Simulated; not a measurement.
# GaSb (P1): single point with PBE

Aim: the single point of GaSb with PBE.

Everything below comes from runs of the program. Logs are shortened: lines on timing, memory, paths and dates and some standing lists are left out, and cuts for length are marked.

## 1. The cell of the first run

The typed cell holds 2 atoms: a = 4.200 Å, b = 4.200 Å, c = 4.200 Å, α = 98.08°, β = 98.08°, γ = 135.96°.

The cell comes from a database or a generator and needn't be the stable form of this composition.

## 2. Single point, PBE (strained by -1 %; all atoms moved at random, sigma 0.02 Å a component)

The input, input.yaml:

```yaml
crystal:
  lattice:
    - [-2.753434, 2.753434, 1.57479993]
    - [2.753434, -2.753434, 1.57479993]
    - [2.753434, 2.753434, -1.57479993]
  atoms:
    - { symbol: Ga, position: [0.26644116, 0.76145926, 0.50344903] }
    - { symbol: Sb, position: [0.98355884, 0.98854074, 0.99655097] }
hamiltonian:
  xc: pbe
  pseudopotentials: { kind: paw }
kpoints:
  mp_grid: { grid: [10, 10, 7] }
scf:
  occupations: { method: fermi_dirac, width: 0.05 }
output:
  forces: true
  stress: true
  eigenvalues: true
```

Potentials or basis: built-in PAW.

On the command line:

```console
$ dft run input.yaml --threads 2 --pin off --max-ram 5632MiB --backend cpu --events-out ev --progress --plain --runs-dir out
```

Standard output:

```text
Warning: RAYON_NUM_THREADS=2 ignored (pool sized by the plan → 2); use --threads N
Engine: dft, x86_64-unknown-linux-gnu
Pseudopotentials: kind: paw
Pseudopotential: Ga, paw, valence charge 13, recommended cutoff 420 eV (normal), Ga.paw
Pseudopotential: Sb, paw, valence charge 15, recommended cutoff 420 eV (normal), Sb.paw
Functional definition: PBE
  parameter kappa = 0.804
  parameter beta = 0.06672455060314922
  exchange = pbe_x(kappa = kappa, mu = beta*pi^2/3)
  correlation = pbe_c(beta = beta)
Crystal: 2 atoms, lattice volume = 47.757 Å³
Basis set: ecut = 420 eV, 925 PW (Γ), exchange–correlation on 60×60×60 points (8 copies of the dense FFT grid, shifted against one another)
Bands: 18, of which v1, the nominal top of the filled ones, is band 14 counted from 1 (13 counted from 0)
Symmetry: 1 space group operations
Space group: P1 (ITA 1), of the structure as read, at distance tolerance 3.6e-5 Å
k-points: 352 of 700 (time reversal used)
Non-local potential: Ga, projectors of the file, l = 0: 2, l = 1: 2, l = 2: 3, l = 3: 1
Non-local potential: Sb, projectors of the file, l = 0: 2, l = 1: 2, l = 2: 2, l = 3: 2
PAW form: soft (Blöchl's): semilocal exchange-correlation on the pseudo side does not see the compensation charge
PAW one-centre angular grid: Ga, 590 points (default); XC on 64 Gauss nodes
PAW one-centre angular grid: Sb, 590 points (default); XC on 64 Gauss nodes
Initial density: superposition of atomic densities (neutral atoms: chi_scale 0, normalization atom), corrected by the library's trained network
Initial wavefunctions: pseudopotential atomic-orbital guess
Functional: x = pbe(κ = 0.804, μ = 0.2195149727645171), c = pbe(β = 0.06672455060314922)
SCF iter   1: F=—  HF=-10267.448961 eV  |F-HF|=—  |Δ(HF+E_count)|=         —  Δρ=1.70e-3  dr2=1.88e-3  ethr=1.77e-3  ⟨swp⟩=5.9  Hψ=31482  notcnv=0
preconditioner: auto → Kerker (q_TF=auto, 2.496 Å⁻¹)  [metal: Δε(μ)=0.011 eV  Ē_g=14.392 eV  σ=0.050 eV  W_gap=0.05  n_scr=16 (ndim 8)  ℏωp=22.8 eV  f_vac=0.000  D(μ)=0.79/eV (n_scr^D=4)]
SCF iter   2: F=—  HF=-10267.447860 eV  |F-HF|=—  |Δ(HF+E_count)|=   1.10e-3  Δρ=1.10e-3  dr2=8.81e-4  ethr=6.72e-6  ⟨swp⟩=2.1  Hψ=12717  notcnv=0
SCF iter   3: F=—  HF=-10267.447821 eV  |F-HF|=—  |Δ(HF+E_count)|=   3.91e-5  Δρ=6.41e-4  dr2=1.06e-4  ethr=3.15e-6  ⟨swp⟩=2.0  Hψ=11266  notcnv=0
SCF iter   4: F=—  HF=-10267.447717 eV  |F-HF|=—  |Δ(HF+E_count)|=   1.04e-4  Δρ=2.53e-4  dr2=1.77e-5  ethr=3.78e-7  ⟨swp⟩=2.2  Hψ=10040  notcnv=0
SCF iter   5: F=—  HF=-10267.447709 eV  |F-HF|=—  |Δ(HF+E_count)|=   7.72e-6  Δρ=1.46e-4  dr2=5.87e-6  ethr=6.33e-8  ⟨swp⟩=2.0  Hψ=10358  notcnv=0
SCF iter   6: F=—  HF=-10267.447706 eV  |F-HF|=—  |Δ(HF+E_count)|=   2.70e-6  Δρ=2.79e-5  dr2=3.09e-7  ethr=2.10e-8  ⟨swp⟩=2.0  Hψ=11267  notcnv=0
SCF iter   7: F=-10267.447706 eV  HF=-10267.447706 eV  |F-HF|=3.89e-8  |Δ(HF+E_count)|=   3.75e-8  Δρ=1.20e-5  dr2=3.87e-8  ethr=3.57e-10  ⟨swp⟩=5.4  Hψ=27268  notcnv=0
SCF 1 converged in 7 iterations: F = -10267.447706 eV  dr2 = 3.87e-8
SCF converged after 7 iterations
Free energy (F): -10267.447706 eV
Harris-Foulkes:  -10267.447706 eV  (|F-HF|=3.89e-8)
Internal energy: -10267.441129 eV  (E = F + TS)
E sigma→0 (E₀):  -10267.444418 eV
Entropy (-TS):   -0.006577 eV (-3.289 meV/atom)
Fermi energy:    10.112743 eV
--- Per-component energies (eV) ---
  E_band       = -194.657734
  E_kinetic    = 321.575427
  E_local      = -3348.612815  (includes V_loc(G=0)·N_el)
  E_nonlocal   = 785.034018
  E_hartree    = 1551.606562
  E_xc         = -207.640369
  E_vxc        = -154.209109  (∫ρ·V_xc dr)
  E_paw        = -6561.797090  (= ΣΔE_a)
  E_vpaw       = -901.670847  (= ΣTr[D̂ρ^β])
  E_aug_tail   = -0.000105  (compensation charges beyond the density's cutoff)
  E_ewald      = -2807.606756
  E_smearing   = -0.006577  (= −TS)
  E_closure    = -0.000000  (closes the sum)
  Σ components = -10267.447706   (vs F -10267.447706, Δ=0.00e0)
--- Forces (eV/Å), atoms counted from 1 ---
  atom   1  Ga     0.02573086    -0.18002217    -0.04219905
  atom   2  Sb    -0.02573393     0.18002824     0.04219747
  max |Σ_I F_I| component: 6.07e-6 eV/Å
--- Stress (GPa, compression-positive) ---
       -0.209609       0.000725      -0.010121
        0.000725       1.517231       0.206499
       -0.010121       0.206499       0.675678
  P = ⅓ Tr σ = 0.6611 GPa (6.611 kbar)
--- Band table (eV; the first three rows and the last of 352) ---
  k-point 0: bands = ["-18.9816", "-18.8728", "-18.8714", "-18.8571", "-18.8554", "-4.8391", "-4.7522", "-4.7472", "-4.7214", "-4.7182", "-1.9341", "7.0916", "8.1259", "8.2121", "13.4757", "15.2659", "17.1115", "17.3118"]
  k-point 1: bands = ["-18.9816", "-18.8725", "-18.8712", "-18.8575", "-18.8542", "-4.8371", "-4.7566", "-4.7451", "-4.7206", "-4.7175", "-1.7566", "5.5148", "8.3818", "9.3709", "14.4017", "14.8902", "16.0615", "16.3466"]
  k-point 2: bands = ["-18.9815", "-18.8724", "-18.8703", "-18.8584", "-18.8514", "-4.8329", "-4.7660", "-4.7404", "-4.7207", "-4.7144", "-1.2514", "3.6240", "8.9933", "10.5160", "13.5853", "14.5730", "15.1636", "16.9887"]
  k-point 351: bands = ["-18.9815", "-18.8702", "-18.8688", "-18.8633", "-18.8427", "-4.8363", "-4.8298", "-4.7182", "-4.7148", "-4.7120", "0.6053", "3.7793", "5.2406", "5.5422", "13.7080", "15.3206", "20.0111", "20.1994"]
```

Run time: 19 s. Hardware: 2 threads of Intel Xeon at 2.70GHz, shared host; peak memory 0.61 GiB.

Results:

* Free energy: -10267.4477 eV
* Pressure: 0.7 GPa
* Largest force: 0.187 eV/Å
* Band gap on the k mesh: none (metal or under the smearing width)

Forces in eV/Å, atoms in the order of the input:
```
Ga   0.026 -0.180 -0.042
Sb  -0.026  0.180  0.042
```

Stress tensor (GPa, compression positive):
```
-0.21  0.00 -0.01
 0.00  1.52  0.21
-0.01  0.21  0.68
```
